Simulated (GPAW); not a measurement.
Runs of GPAW 26.7.0 on MnO. The structure is cubic, space group Fm-3m (No. 225). Conventional cell: a = 4.448 Å, b = 4.448 Å, c = 4.448 Å, α = 90.00°, β = 90.00°, γ = 90.00°. Mn (site symmetry m-3m) is surrounded by 6 O at 2.22 Å. O (site symmetry m-3m) has 6 Mn at 2.22 Å as nearest neighbours. The cell is a database's computed one.

```csv
task,level,potentials or basis,U,cell,k mesh,cutoff (eV),smearing,maxiter,band path,band points,convergence,optimizer,gap on the mesh (eV),pressure (GPa),moment (μB),relaxed volume (Å³/atom)
band structure,LDA,"the program's PAW data sets (release 1.2.1) made for this functional, pw",-,as given,7 × 7 × 7,800,fermi-dirac 0.05 eV,150,"GXWKGLUWLK,UX",100,-,-,-,-15.4,4.57,-
single point,LDA,"the program's PAW data sets (release 1.2.1) made for this functional, pw",-,as given,8 × 8 × 8,600,fermi-dirac 0.05 eV,120,-,-,default,-,none,-18.8,4.61,-
relaxation of cell and atoms,PBEsol+D3,"PAW data sets generated in the run's folder for this functional, pw",-,relaxed,9 × 9 × 9,800,fermi-dirac 0.05 eV,150,-,-,density=1e-05 forces=0.0001,BFGS,none,0.1,(a),10.31
band structure,PBE,"GPAW PAW data sets (gpaw-data 1.2.1), pw",-,as given,7 × 7 × 7,800,fermi-dirac 0.05 eV,150,"GXWKGLUWLK,UX",80,-,-,-,-0.2,4.69,-
band structure,PBEsol+U,"PAW data sets generated in the run's folder for this functional, pw",Mn d U = 4 eV,as given,10 × 10 × 10,800,fermi-dirac 0.05 eV,150,"GXWKGLUWLK,UX",80,-,-,-,3.5,5.00,-
band structure,r2SCAN,"GPAW PAW data sets (gpaw-data 1.2.1), pw",-,as given,7 × 7 × 7,800,fermi-dirac 0.05 eV,150,"GXWKGLUWLK,UX",100,-,-,-,3.4,4.99,-
band structure,PBEsol+U,"PAW data sets generated in the run's folder for this functional, pw",Mn d U = 8 eV,as given,10 × 10 × 10,800,fermi-dirac 0.05 eV,150,"GXWKGLUWLK,UX",80,-,-,(b),(d),5.00,-
relaxation of cell and atoms,PBEsol+D4,"PAW data sets generated in the run's folder for this functional, pw",-,relaxed,9 × 9 × 9,800,fermi-dirac 0.05 eV,150,-,-,density=1e-05 forces=0.0001,BFGS,none,-0.1,4.59,10.44
single point,PBE,"GPAW PAW data sets (gpaw-data 1.2.1), pw",-,as given,10 × 10 × 10,800,fermi-dirac 0.05 eV,150,-,-,-,-,none,1.4,(c),-
band structure,vdW-DF,"GPAW PAW data sets (gpaw-data 1.2.1), pw",-,as given,7 × 7 × 7,800,fermi-dirac 0.05 eV,150,"GXWKGLUWLK,UX",60,-,-,-,-,4.72,-
single point,PBEsol,"PAW data sets generated in the run's folder for this functional, pw",-,the cell as VASP's run set it,10 × 10 × 10,800,gaussian 0.1 eV,150,-,-,-,-,none,-5.8,4.72,-
```

Alike in all rows: spin collinear, ferromagnetic start.

Task: Estimate the missing entries.

Result: (a) 4.56; (b) 0.94; (c) 4.77; (d) 6.1.

Caveats: a cell with one magnetic atom can't hold antiferromagnetic order, which such compounds often take; semilocal functionals often make such compounds metallic where correlation or magnetic order opens a gap, which also shifts bond lengths (some runs); so large a pressure means that the cell lies far from this level's equilibrium, or that cutoff or potentials fall short (some runs); each step starts from the last one's moments, so a moment once lost doesn't come back (some runs); the real-space grid changes only in steps as the cell moves (some runs); pairwise dispersion overbinds metals, which lowers pressure and volume (some runs); the PAW data sets were made with another functional, which shifts forces and pressure a little (some runs).

A k mesh can miss the band edges.

A gap of «none» marks a metal or a gap under the smearing width.

Not every run made on this cell is shown here.

Timing: 11 timed runs behind this (inputs of 2 atoms) took 24 s to 14 min of wall time each (median 89 s), on one thread of various Arm Neoverse and Intel Xeon processors. Of these: LDA single point, 24 s; PBE single point, 48 s; PBE band structure, 77 s; LDA band structure, 89 s; r2SCAN band structure, 4.6 min; PBEsol+D4 cell relaxation, 14 min. This isn't a like-for-like benchmark. The hosts were shared with other jobs.
